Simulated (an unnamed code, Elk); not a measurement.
# YSb: Kohn–Sham core eigenvalues

```
Y Sb
1.0
     0.00000    3.09500    3.09500
     3.09500    0.00000    3.09500
     3.09500    3.09500    0.00000
Y Sb
1 1
Direct
  0.50000 0.50000 0.50000
  0.00000 0.00000 0.00000
```

Atom numbers follow the list: Y1, Sb2.

The cell is COD entry 1537612, as deposited and not checked against the literature; nothing was relaxed. It differs from other determinations.

Computed with DFT, PBE, all-electron APW+lo, Dirac cores, scalar-relativistic bands in Elk 11.2.3 with local patches.

Settings: a Γ-centred 8×8×8 k mesh, Fermi–Dirac smearing of 0.0544 eV, R·Kmax = 8 on the mean sphere radius, lmax = 10, no spin polarisation; the unnamed code's LAPW agrees with Elk's plain run of this crystal in finding no gap (where the two part, Elk's levels and gaps are left out).

Levels are Kohn–Sham eigenvalues in eV below the Fermi level. Cores are solved by the Dirac equation on point nuclei, without Breit or QED terms; the bands are scalar-relativistic. These are initial-state values: measured binding energies are usually larger (except deep s levels of the heaviest atoms), while splittings and shifts carry over better.

Sb2 (sphere radius 2.60 bohr, 49.22 e inside): 1s 30279.6, 2s 4601.5, 2p1/2 4304.4, 2p3/2 4052.6, 3s 897.69, 3p1/2 776.27, 3p3/2 729.80, 3d3/2 515.50, 3d5/2 505.85, 4s 143.13, 4p1/2 102.08, 4p3/2 93.49

Question: List the core levels of Y1.

Answer: 1s 16855.4, 2s 2305.0, 2p1/2 2103.6, 2p3/2 2026.9, 3s 363.66, 3p1/2 289.58, 3p3/2 277.58, 3d3/2 147.27, 3d5/2 145.13.

Question: What are the spin–orbit splittings of the core shells of Sb2?

Answer: 2p 251.8 eV, 3p 46.5 eV, 3d 9.6 eV, 4p 8.6 eV.

Shifts from these values (positive: deeper below the Fermi level) under changes of the run:

```csv
change,Y1 1s (eV),Y1 3d5/2 (eV),Sb2 1s (eV),Sb2 4p3/2 (eV)
volume scaled by 0.97,-0.14,-0.14,+0.01,+0.02
volume scaled by 1.06,+0.27,+0.26,-0.01,-0.03
volume scaled by 0.9405,-0.29,-0.28,+0.01,+0.04
functional PBEsol,-11.46,-0.06,-15.62,-0.17
functional revPBE,+0.94,?,?,+0.06
```

Question: Give the missing entry: row "functional revPBE", column "Sb2 1s (eV)".

Answer: +1.18.

Question: Give the missing entry: row "functional revPBE", column "Y1 3d5/2 (eV)".

Answer: +0.01.

Wall time of the runs with 2 atoms in the input: unnamed code, 24 s. They ran on one thread of various Arm Neoverse processors (where recorded). Each time covers all that its run computed. Some hosts were shared with other jobs. The unnamed code was a development build.
